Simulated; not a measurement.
input.yaml for CaHg₂

```yaml
crystal:
  lattice:
    - [5.4058057195, 0.0, 0.0]
    - [-2.7029028597, 4.681565081, 0.0]
    - [0.0, 0.0, 3.589869]
  atoms:
    - { symbol: Ca, position: [0.0, 0.0, 0.0] }
    - { symbol: Hg, position: [0.6666666667, 0.3333333333, 0.946832] }
    - { symbol: Hg, position: [0.3333333333, 0.6666666667, 0.053168] }
basis:
  ecutwfc: 420
kpoints:
  mp_grid: { grid: [3, 3, 4] }
hamiltonian:
  xc: pbe
scf:
  occupations: { method: cold, width: 0.031 }
  eigensolver: { mixed_precision: false }
  max_iter: 63
output:
  forces: true
  stress: true
  eigenvalues: true
```

Command:

```bash
dft run input.yaml --threads 1 --pin off --max-ram 1331MiB --backend cpu --events-out ev --progress --plain --runs-dir out
```

Output, shortened (HF is the Harris–Foulkes energy, dr2 the density residual in eV):

```text
Pseudopotential: Ca, paw, valence charge 10, recommended cutoff 420 eV (normal)
Pseudopotential: Hg, paw, valence charge 20, recommended cutoff 420 eV (normal)
Crystal: 3 atoms, lattice volume = 90.851 Å³
Basis set: ecut = 420 eV, 1733 PW (Γ), exchange–correlation on 80×80×48 points (8 copies of the dense FFT grid, shifted against one another)
Bands: 30, of which v1, the nominal top of the filled ones, is band 25 counted from 1 (24 counted from 0)
Symmetry: 12 space group operations
Space group: P-3m1 (ITA 164), of the structure as read, at distance tolerance 4.5e-5 Å
k-points: 10 of 36
Initial density: superposition of atomic densities, corrected by the library's trained network
SCF iter   1: HF=-29444.224911 eV  Δρ=2.51e-3  dr2=1.25e-2
SCF iter   2: HF=-29444.224528 eV  S|Δr|=    0.00e0  Δρ=1.79e-3  dr2=6.98e-3
SCF iter   3: HF=-29444.222887 eV  S|Δr|=    0.00e0  Δρ=5.99e-4  dr2=6.47e-4
SCF iter   4: HF=-29444.222786 eV  S|Δr|=    0.00e0  Δρ=2.69e-4  dr2=9.63e-5
SCF iter   5: HF=-29444.222784 eV  S|Δr|=    0.00e0  Δρ=8.01e-5  dr2=9.43e-6
SCF iter   6: HF=-29444.222787 eV  S|Δr|=    0.00e0  Δρ=2.62e-5  dr2=1.02e-6
SCF iter   7: F=-29444.222787 eV  HF=-29444.222787 eV  S|Δr|=    0.00e0  Δρ=7.06e-6  dr2=7.84e-8
SCF 1 converged in 7 iterations: F = -29444.222787 eV  dr2 = 7.84e-8
SCF converged after 7 iterations
Stability not checked: this state was not tested for a lower state beside it, because cold or Methfessel-Paxton smearing, or corrected tetrahedra, fill the levels in a way that the test cannot read (fill_not_monotonic; see scf.lower_state_search)
Free energy (F): -29444.222787 eV
E sigma→0 (E₀):  -29444.222016 eV
Entropy (-TS):   -0.002315 eV (-0.772 meV/atom)
Fermi energy:    10.051868 eV
--- Forces (eV/Å), atoms counted from 1 ---
  atom   1  Ca     0.00000000     0.00000000    -0.00000000
  atom   2  Hg    -0.00000000    -0.00000000    -0.09928428
  atom   3  Hg     0.00000000     0.00000000     0.09928428
--- Stress (GPa, compression-positive) ---
        1.546543      -0.000000       0.000000
       -0.000000       1.546543       0.000000
        0.000000       0.000000      -2.650269
  P = ⅓ Tr σ = 0.1476 GPa (1.476 kbar)
```

These settings were drawn at random to show what each does; none of the numbers is a converged property of the crystal.

Of two timed runs behind this (PBE single point; inputs of 3 atoms), the shorter took 3.1 s of wall time and the longer 3.2 s, on one thread (processor not recorded). The program was a development build.
